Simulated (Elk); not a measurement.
## Calculation log, AgBr (Fm-3m) (loss function at finite momentum transfer)

Method: LDA, all-electron APW+lo in Elk 11.2.3 with local patches, scalar-relativistic.

The folder already holds the converged ground state and the states on this k mesh.

The species files are Elk's own with the sphere radii set to Ag 2.6, Br 2.4 bohr.

Command:

```sh
OMP_NUM_THREADS=1 elk
```

elk.in:

```
tasks
  320

xctype
  3

rgkmax
  7.5

gmaxvr
  14.0

lmaxapw
  9

lmaxo
  7

lmaxi
  2

nrmtscf
  1.5

lradstp
  4

nempty
  19

epspot
  1e-06

epsengy
  0.0001

maxscl
  150

swidth
  0.004

lorbcnd
  .true.

nxlo
  3

emaxrf
  1.502

fxctype
  1

gmaxrf
  2.5

sppath
  './'

avec
  0.00000000000 5.42379743659 5.42379743659
  5.42379743659 0.00000000000 5.42379743659
  5.42379743659 5.42379743659 0.00000000000

atoms
  2
  'Ag.in'
  1
  0.000000000000 0.000000000000 0.000000000000   0.000 0.000 0.000
  'Br.in'
  1
  0.500000000000 0.500000000000 0.500000000000   0.000 0.000 0.000

ngridk
  8 8 8

wplot
  150 100 0
  0.007350 1.109830

vecql
  0.0000000000 0.1250000000 0.1250000000
```

Output:

```
| Elk code version 11.2.3 started |

| Current task : 320 |

Info(tddftlr):
 Dielectric tensor written to EPSILON_TDDFT.OUT
 Inverse written to EPSINV_TDDFT.OUT
 q-vector (lattice coordinates) :
   0.000000000      0.1250000000      0.1250000000
 q-vector length :   0.1448059542

| Elk code stopped |
```

The tasks finished; they iterate nothing.

**Loss function at finite momentum**

Electron energy loss function -Im 1/epsilon(q, E) of a crystal in the random-phase approximation with local fields, Lorentzian lines; Cartesian axes as in the input.

```
Line width             : 0.1088 eV
Further gaussian width : 0.3 eV
Loss peak energy       : 21.44 eV
Loss peak height       : 1.011
```

```csv
photon energy (eV),loss function
0.8,0.0014
1.4,0.0031
2,0.0125
2.6,0.0274
3.2,0.0466
3.8,0.0783
4.4,0.126
5,0.1523
5.6,0.1795
6.2,0.2244
6.8,0.2143
7.4,0.1869
8,0.1944
8.6,0.2685
9.2,0.3021
9.8,0.3393
10.4,0.3518
11,0.4138
11.6,0.4699
12.2,0.5059
12.8,0.689
13.4,0.9554
14,0.9311
14.6,0.9287
15.2,0.9034
15.8,0.8823
16.4,0.8686
17,0.7907
17.6,0.8103
18.2,0.7911
18.8,0.6885
19.4,0.7328
20,0.8224
20.6,0.8705
21.2,0.987
21.8,0.9606
22.4,0.777
23,0.7698
23.6,0.8078
24.2,0.7821
24.8,0.7583
25.4,0.6477
26,0.6325
26.6,0.6532
27.2,0.7094
27.8,0.6649
28.4,0.5837
29,0.6176
29.6,0.6942
```

Limits of these numbers: semilocal gaps are low, and what follows the gap (onsets, screening, light masses) shifts with it; filled d bands lie too high at this level, so their transitions start too early; the listed cell is idealised, measured hot or off later refinements; this read-out of Elk was held against a second program or published values on a few crystals only; spectra summed at the mesh points alone; local fields cut at few waves.

It took 5.5 min on 1 thread of Arm Neoverse V2 (shared host), peak memory 0.09 GiB.
